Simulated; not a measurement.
# TlF

Computed with an electronic-structure code (plane waves, PAW, 500 eV cutoff): r²SCAN, scalar-relativistic, no spin polarisation, 6×6×4 k-mesh, Gaussian smearing of 0.05 eV; PAW files: the program's generated set soft_2.

```
CELL_PARAMETERS angstrom
3.69590 0.00000 0.00000
0.00000 3.69590 0.00000
0.00000 0.00000 6.30791
ATOMIC_POSITIONS crystal
Tl 0.50000 0.00000 0.25128
Tl 0.00000 0.50000 0.74872
F 0.50000 0.00000 0.86685
F 0.00000 0.50000 0.13315
```

The chain of runs began from a cell as deposited in COD, expanded in volume.

The cell is relaxed to zero pressure at this level.

Elastic constants come from the stress of slightly strained cells with relaxed atoms, in GPa, Voigt order xx, yy, zz, yz, xz, xy in the Cartesian frame of the vectors above.

```
38.7 18.7  8.2  0.0  0.0  0.0
18.7 38.7  8.2  0.0  0.0  0.0
 8.2  8.2 19.6  0.0  0.0  0.0
 0.0  0.0  0.0  6.0  0.0  0.0
 0.0  0.0  0.0  0.0  6.0  0.0
 0.0  0.0  0.0  0.0  0.0 17.5
```

Work out the Voigt, Reuss and Hill moduli.

Voigt: K = (C11 + C22 + C33 + 2(C12 + C13 + C23))/9 = 18.6 GPa, G = (C11 + C22 + C33 − C12 − C13 − C23 + 3(C44 + C55 + C66))/15 = 10.0 GPa. Reuss, from the compliances S = C⁻¹: K = 15.5 GPa, G = 8.3 GPa. Hill means: K = 17.1 GPa, G = 9.2 GPa.

And Young's modulus, Poisson's ratio, Pugh's ratio and the anisotropy?

E = 9KG/(3K + G) = 23 GPa, ν = (3K − 2G)/(6K + 2G) = 0.27, K/G = 1.86 (over the 1.75 that Pugh's rule, made for metals, takes as the line between brittle and ductile), universal anisotropy index 5G_V/G_R + K_V/K_R − 6 = 1.2. The eigenvalues of C are 6.0, 6.0, 16.3, 17.5, 20, 61 GPa, all positive.

What sound velocities and Debye temperature follow for a polycrystal?

With a density of 8.610 g/cm³ (mean mass 111.7 u, 21.54 Å³/atom), K = 17.05 and G = 9.19 GPa from the unrounded constants, v_l = √((K + 4G/3)/ρ) = 1840 m/s and v_t = √(G/ρ) = 1030 m/s. The mean [(1/v_l³ + 2/v_t³)/3]^(−1/3) is 1150 m/s, and θ_D = (ħ/k_B)(6π²/V)^(1/3) v_m ≈ 123 K, with V the volume an atom. This is the low-temperature, elastic estimate.

Cost: 53 s on 4 threads of Intel(R) Xeon(R) 6975P-C (Granite Rapids), on a shared host, peak memory 0.71 GiB.

Semilocal functionals underestimate band gaps, commonly by a third or more. These numbers lack spin–orbit coupling. For this crystal the k-mesh misses a band edge: under r²SCAN at the relaxed cell a band path gives a gap of 3.30 eV where the mesh alone gives 3.50 eV, so gaps on the mesh are upper bounds. The structure is layered, and this functional has no dispersion term, so the layers' spacing is poorly fixed, often too long, and so is what hangs on it.
